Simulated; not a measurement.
## Cu2SO4: Cu-65 NMR of the central transition

Cell: a computed structure from the Materials Project (it need not be an observed phase), taken as it stands.

```
Cu S O
1.0
     0.00000    5.43548    7.50679
     2.30300    0.00000    7.50679
     2.30300    5.43548    0.00000
Cu S O
4 2 8
Direct
  0.44829 0.44829 0.05171
  0.05171 0.05171 0.44829
  0.80171 0.80171 0.19829
  0.19829 0.19829 0.80171
  0.75000 0.75000 0.75000
  0.50000 0.50000 0.50000
  0.70257 0.91562 0.95398
  0.42783 0.95398 0.91562
  0.95398 0.42783 0.70257
  0.91562 0.70257 0.42783
  0.54743 0.33438 0.29602
  0.82217 0.29602 0.33438
  0.33438 0.54743 0.82217
  0.29602 0.82217 0.54743
```

Atom numbers follow the list; atoms alike are taken as one site, whose name carries the number of the first.

Level of theory: DFT, PBE, plane waves and PAW, scalar-relativistic, 420 eV cutoff, Γ-centred 6×6×6 k-points, Fermi–Dirac smearing 0.02 eV.

Cu-65 has I = 3/2 and Q = -204.0 mb (Pyykkö 2018); at 28.2 T its Larmor frequency is ν₀ = 341.3 MHz. Only the quadrupole interaction is simulated: positions count from each site's isotropic chemical shift, and shift anisotropy, dipolar and J coupling are left out.

**Question.** Simulate the second-order pattern (static powder, Gaussian broadening 6 kHz) of site Cu (2 O at 1.89 Å, angle 173°; also 2 O at 2.68 Å).

**Answer.** The calculation gives C_Q = 15.6 MHz and η = 0.54, so ν_Q = 7.82 MHz and the centre of gravity lies at -57.7 ppm (-19.7 kHz).

| offset (kHz) | height |
| --- | --- |
| -101.4 | 0 |
| -97.3 | 1 |
| -93.3 | 13 |
| -89.3 | 33 |
| -85.2 | 39 |
| -81.2 | 40 |
| -77.1 | 41 |
| -73.1 | 43 |
| -69.1 | 44 |
| -65.0 | 46 |
| -61.0 | 48 |
| -57.0 | 50 |
| -52.9 | 53 |
| -48.9 | 56 |
| -44.9 | 59 |
| -40.8 | 64 |
| -36.8 | 70 |
| -32.8 | 80 |
| -28.7 | 96 |
| -24.7 | 94 |
| -20.7 | 81 |
| -16.6 | 74 |
| -12.6 | 71 |
| -8.6 | 69 |
| -4.5 | 69 |
| -0.5 | 69 |
| 3.6 | 65 |
| 7.6 | 61 |
| 11.6 | 65 |
| 15.7 | 80 |
| 19.7 | 100 |
| 23.7 | 79 |
| 27.8 | 51 |
| 31.8 | 43 |
| 35.8 | 39 |
| 39.9 | 36 |
| 43.9 | 30 |
| 47.9 | 12 |
| 52.0 | 1 |
| 56.0 | 0 |

At Cu V_zz points along the line of its two bonds (within 4°).

Semilocal functionals underestimate gradients at Cu(I) with two or three neighbours, in Cu₂O by a fifth to nearly a half.

The run behind this (14 atoms in its input) needed 67 s of wall time on one thread of Arm Neoverse V1. Command: `dft run input.yaml --threads 1 --pin off --max-ram 2560MiB --backend cpu --events-out ev --progress --plain --runs-dir out`. The host was shared, so the time is rough. The program was a development build.
